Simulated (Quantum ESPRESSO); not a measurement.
A run of Quantum ESPRESSO 7.5 is set up as follows.

File pw.in:

```
&CONTROL
  calculation = 'scf'
  prefix = 'pwscf'
  outdir = './tmp'
  pseudo_dir = './pseudo'
  tprnfor = .true.
  tstress = .true.
  disk_io = 'low'
/
&SYSTEM
  ibrav = 0
  celldm(1) = 8
  nat = 4
  ntyp = 2
  ecutwfc = 45
  ecutrho = 360
  nbnd = 24
  input_dft = 'blyp'
  occupations = 'smearing'
  smearing = 'fd'
  degauss = 0.00367493
/
&ELECTRONS
  conv_thr = 8d-10
  electron_maxstep = 120
  mixing_beta = 0.5
/
ATOMIC_SPECIES
La   138.9055 la_pbe_v1.uspp.F.UPF
N     14.0070 n_pbe_v1.2.uspp.F.UPF
CELL_PARAMETERS alat
  1.0531644475940   0.0000000000000   0.0000000000000
  0.0000000000000   1.0531644475940   0.0000000000000
  0.0000000000000   0.0000000000000   0.8872521630302
ATOMIC_POSITIONS crystal
La     0.0000000000    0.5000000000    0.7385100000
La     0.5000000000    0.0000000000    0.2614900000
N      0.0000000000    0.0000000000    0.0000000000
N      0.5000000000    0.5000000000    0.0000000000
K_POINTS automatic
6 6 6 1 1 1
```

Contents of gamma.in:

```
&CONTROL
  calculation = 'bands'
  prefix = 'pwscf'
  outdir = './tmp'
  pseudo_dir = './pseudo'
  disk_io = 'low'
  verbosity = 'high'
/
&SYSTEM
  ibrav = 0
  celldm(1) = 8
  nat = 4
  ntyp = 2
  ecutwfc = 45
  ecutrho = 360
  nbnd = 24
  input_dft = 'blyp'
  occupations = 'smearing'
  smearing = 'fd'
  degauss = 0.00367493
/
&ELECTRONS
  conv_thr = 1d-08
  electron_maxstep = 120
  mixing_beta = 0.5
  diago_full_acc = .true.
  startingwfc = 'random'
/
ATOMIC_SPECIES
La   138.9055 la_pbe_v1.uspp.F.UPF
N     14.0070 n_pbe_v1.2.uspp.F.UPF
CELL_PARAMETERS alat
  1.0531644475940   0.0000000000000   0.0000000000000
  0.0000000000000   1.0531644475940   0.0000000000000
  0.0000000000000   0.0000000000000   0.8872521630302
ATOMIC_POSITIONS crystal
La     0.0000000000    0.5000000000    0.7385100000
La     0.5000000000    0.0000000000    0.2614900000
N      0.0000000000    0.0000000000    0.0000000000
N      0.5000000000    0.5000000000    0.0000000000
K_POINTS crystal
1
0.0 0.0 0.0 1
```

The input scf2.in:

```
&CONTROL
  calculation = 'scf'
  prefix = 'pwscf'
  outdir = './tmp'
  pseudo_dir = './pseudo'
  tprnfor = .true.
  tstress = .true.
  disk_io = 'low'
/
&SYSTEM
  ibrav = 0
  celldm(1) = 8
  nat = 4
  ntyp = 2
  ecutwfc = 45
  ecutrho = 360
  nbnd = 24
  input_dft = 'blyp'
  occupations = 'fixed'
/
&ELECTRONS
  conv_thr = 1d-13
  electron_maxstep = 120
  mixing_beta = 0.5
  startingpot = 'file'
/
ATOMIC_SPECIES
La   138.9055 la_pbe_v1.uspp.F.UPF
N     14.0070 n_pbe_v1.2.uspp.F.UPF
CELL_PARAMETERS alat
  1.0531644475940   0.0000000000000   0.0000000000000
  0.0000000000000   1.0531644475940   0.0000000000000
  0.0000000000000   0.0000000000000   0.8872521630302
ATOMIC_POSITIONS crystal
La     0.0000000000    0.5000000000    0.7385100000
La     0.5000000000    0.0000000000    0.2614900000
N      0.0000000000    0.0000000000    0.0000000000
N      0.5000000000    0.5000000000    0.0000000000
K_POINTS automatic
6 6 6 1 1 1
```

File ph.in:

```
dielectric of LaN
&INPUTPH
  prefix = 'pwscf'
  outdir = './tmp'
  tr2_ph = 1d-18
  fildyn = 'dyn'
  niter_ph = 90
  alpha_mix(1) = 0.7
  epsil = .true.
  trans = .false.
  zeu = .true.
/
0.0000000000 0.0000000000 0.0000000000
```

Potentials or basis: GBRV 1.5 PBE.

Command:

```bash
$ OMP_NUM_THREADS=1 pw.x -in pw.in > pw.out
$ OMP_NUM_THREADS=1 pw.x -in gamma.in > gamma.out
$ OMP_NUM_THREADS=1 pw.x -in scf2.in > scf2.out
$ OMP_NUM_THREADS=1 ph.x -in ph.in > ph.out
```

(1) Predict the electronic dielectric tensor (diagonal).

(2) Estimate the Born charges (mean of the diagonal).

(3) Estimate the largest force.

(4) What does it give for the pressure?

Results:

(1) 10.16, 10.16, 7.23.

(2) La +4.04; N -4.03 e.

(3) 0.157 eV/Å.

(4) 5.5 GPa.

Caveat: the potentials were made for another functional, which shifts forces and pressure; the cell is more than 3 GPa from zero pressure, which shifts response properties.

Timing: the Quantum ESPRESSO run behind this (4 atoms in its input) needed 17 min (wall time) on one thread of Intel Xeon at 2.5 GHz (Skylake/Cascade Lake). The host was shared with other jobs.
